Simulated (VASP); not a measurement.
Input of a VASP 6.6.1 run:

File INCAR:

```
SYSTEM = CrSe2
PREC = Accurate
ENCUT = 520
EDIFF = 1E-7
ISMEAR = 0
SIGMA = 0.1
LREAL = .False.
LASPH = .True.
NELM = 150
ALGO = Normal
ISIF = 2
LWAVE = .False.
LCHARG = .False.
ISPIN = 2
MAGMOM = 3 0 0
LORBIT = 11
LMAXMIX = 4
GGA = PE
NBANDS = 23
```

KPOINTS

```
regular mesh
0
Gamma
  6 6 4
  0 0 0
```

File POSCAR:

```
CrSe2
1.0
    3.5280660000      0.0000000000      0.0000000000
   -1.7640330000      3.0553950000      0.0000000000
    0.0000000000      0.0000000000      5.7730270000
Cr Se
1 2
Direct
    0.0000000000      0.0000000000      0.0000000000
    0.6666670000      0.3333330000      0.7528510000
    0.3333330000      0.6666670000      0.2471490000
```

Potentials or basis: VASP PAW PBE potentials, release 64 (Cr_pv, Se).

Run with:

```bash
$ cat potpaw_PBE.64/Cr_pv/POTCAR potpaw_PBE.64/Se/POTCAR > POTCAR
$ mpirun -np 1 vasp_std > vasp.out
```

(1) Estimate the band gap on the k mesh.

(2) What does it give for the pressure?

## Answers

(1) none (metal or under the smearing width).

(2) 0.4 GPa.

Caveat: this functional lacks dispersion, which binds the layers, so the pressure and a relaxed spacing across them are unreliable; a cell with one magnetic atom can't hold antiferromagnetic order, which such compounds often take.

Timing: the PBE single point behind this (3 atoms in its input) took 66 s of wall time on one MPI rank of AMD EPYC 7R43 (Zen 3). The host was shared with other jobs.
